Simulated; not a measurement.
# Bi2S2O: further runs on the relaxed cell

One table from this session's results is given with a row withheld; the runs are named, their logs left out.

Computed with an electronic-structure code (DFT PBE, scalar-relativistic, plane waves, PAW, unless a step's input says otherwise).

1 further run of the same task is left out (set aside as unsound or not needed).

### The system as given

Symmetry: P4/nmm, No. 129, tetragonal system. The conventional cell has a = 3.981 Å, b = 3.981 Å, c = 14.222 Å, α = 90.00°, β = 90.00°, γ = 90.00°. Bi (site symmetry 4mm) has 5 S at 2.53 to 2.85 Å as nearest neighbours. Bi (site symmetry 4mm) is surrounded by 4 O at 2.36 Å. Around S (site symmetry 4mm) lie 4 Bi at 2.85 Å. S (site symmetry 4mm) has 1 Bi at 2.53 Å as nearest neighbours. Around O (site symmetry -4m2) lie 4 Bi at 2.36 Å.

As a file:

```cif
data_structure
_symmetry_space_group_name_H-M 'P 1'
_symmetry_Int_Tables_number 1
_cell_length_a 3.9813
_cell_length_b 3.9813
_cell_length_c 14.2219
_cell_angle_alpha 90.000
_cell_angle_beta 90.000
_cell_angle_gamma 90.000
_cell_volume 225.43
loop_
_atom_site_label
_atom_site_type_symbol
_atom_site_fract_x
_atom_site_fract_y
_atom_site_fract_z
_atom_site_occupancy
Bi1 Bi 0.00000 0.50000 0.86551 1
Bi2 Bi 0.50000 0.00000 0.13449 1
Bi3 Bi 0.50000 0.00000 0.58936 1
Bi4 Bi 0.00000 0.50000 0.41064 1
S1 S 0.50000 0.00000 0.89527 1
S2 S 0.00000 0.50000 0.10473 1
S3 S 0.00000 0.50000 0.68749 1
S4 S 0.50000 0.00000 0.31251 1
O1 O 0.00000 0.00000 0.50000 1
O2 O 0.50000 0.50000 0.50000 1
```

It goes back to an entry of the Materials Project, which need not be the stable form.

It is the result of an earlier relaxation at this level (volume 22.54 Å³/atom; gap on the mesh: 1.02 eV).

The first run:

Contents of input.yaml:

```yaml
crystal:
  lattice:
    - [3.9813079415, 0.0, 0.0]
    - [0.0, 3.9813079415, 0.0]
    - [0.0, 0.0, 14.2219244184]
  atoms:
    - { symbol: Bi, position: [0.0, 0.5, 0.8655091391] }
    - { symbol: Bi, position: [0.5, 0.0, 0.1344908609] }
    - { symbol: Bi, position: [0.5, 0.0, 0.5893570243] }
    - { symbol: Bi, position: [0.0, 0.5, 0.4106429757] }
    - { symbol: S, position: [0.5, 0.0, 0.8952744128] }
    - { symbol: S, position: [0.0, 0.5, 0.1047255872] }
    - { symbol: S, position: [0.0, 0.5, 0.687491174] }
    - { symbol: S, position: [0.5, 0.0, 0.312508826] }
    - { symbol: O, position: [0.0, 0.0, 0.5] }
    - { symbol: O, position: [0.5, 0.5, 0.5] }
basis:
  ecutwfc: 420
kpoints:
  mp_grid: { grid: [8, 8, 2] }
hamiltonian:
  xc: pbesol
scf:
  occupations: { method: gaussian, width: 0.02 }
output:
  forces: true
  stress: true
  eigenvalues: true
relax:
  adjacent_minimum: "off"
  f_tol: 0.005
  max_steps: 50
  cell: { stress_tol: 0.05 }
```

On the command line:

```sh
$ dft run input.yaml --threads 4 --pin off --max-ram 10240MiB --backend cpu --events-out ev --progress --plain --runs-dir out
```

Among the steps run: The cell under PBEsol; The cell under PBE+D3(BJ); Relaxing with LDA; The cell under r2SCAN.

One table of the session follows, with a row left open; its other results are not shown here.

It belongs to the step «Relaxed cells side by side». 

| functional | a (Å) | b (Å) | c (Å) | volume (Å³/atom) | gap on the mesh (eV) |
| --- | --- | --- | --- | --- | --- |
| PBE | 3.981 | 3.981 | 14.222 | 22.54 | 1.02 |
| PBEsol | 3.933 | 3.933 | 13.860 | 21.44 | 0.94 |
| PBE+D3(BJ) | ? | ? | ? | ? | ? |
| LDA | 3.905 | 3.905 | 13.700 | 20.89 | 0.91 |
| r2SCAN | 3.960 | 3.960 | 14.068 | 22.06 | 1.18 |

**Question.** Estimate the row for PBE+D3(BJ).

The run gave: a (Å): 3.950; b (Å): 3.950; c (Å): 13.857; volume (Å³/atom): 21.62; gap on the mesh (eV): 0.99. In the column «a (Å)» it lies between PBEsol (3.933) and r2SCAN (3.960).

Layers here are held mostly by dispersion, which the runs without a D3 or D4 term lack, so their spacing and the stiffness across them are unreliable there.

Wall time of the runs with 10 atoms in the input, where recorded: PBE cell relaxation, 21 s; PBE+D3(BJ) cell relaxation, 33 s; PBEsol cell relaxation, 36 s; LDA cell relaxation, 38 s; r2SCAN cell relaxation, 48 s. They ran on 4 threads of Intel Xeon 6975P-C (Granite Rapids). The times give a sense of scale, and aren't a controlled comparison. The hosts were shared, and the program was a development build.
